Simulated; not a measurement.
# TiZn3: what a set of calculations says

Plane-wave DFT with scalar-relativistic PAW potentials. The crystal relaxes under PBE to Pm-3m with a = 3.922 Å, 15.08 Å³/atom. No spin polarisation.

```cif
data_structure
_symmetry_space_group_name_H-M 'Pm-3m'
_symmetry_Int_Tables_number 221
_cell_length_a 3.9215
_cell_length_b 3.9215
_cell_length_c 3.9215
_cell_angle_alpha 90.000
_cell_angle_beta 90.000
_cell_angle_gamma 90.000
_cell_volume 60.31
loop_
_atom_site_label
_atom_site_type_symbol
_atom_site_symmetry_multiplicity
_atom_site_Wyckoff_symbol
_atom_site_fract_x
_atom_site_fract_y
_atom_site_fract_z
_atom_site_occupancy
Ti1 Ti 1 a 0.00000 0.00000 0.00000 1
Zn1 Zn 3 c 0.00000 0.50000 0.50000 1
```

Each line comes from a run of its own, at the level named and at that level's relaxed cell.

- Compression. PBEsol: B0 = 115 GPa, B' = 4.6.
- Elasticity. LDA: B = 126, G = 55, E = 145 GPa, ν = 0.31 (Hill).
- Under pressure. PBEsol: at 90 GPa the volume is 70.4 % of its rest value, relaxed within the start's symmetry (group found there: Pm-3m).

All values are for 0 K without zero-point motion.

Spin polarisation was left out, and a magnetic state may lie lower.

Time and hardware: 17 of the runs behind this (inputs of 4 atoms) took 5.2 s to 2.3 min of wall time each (median 12 s), on one thread of various Arm Neoverse and Intel Xeon processors (where recorded). Some hosts were shared with other jobs. The program was a development build.
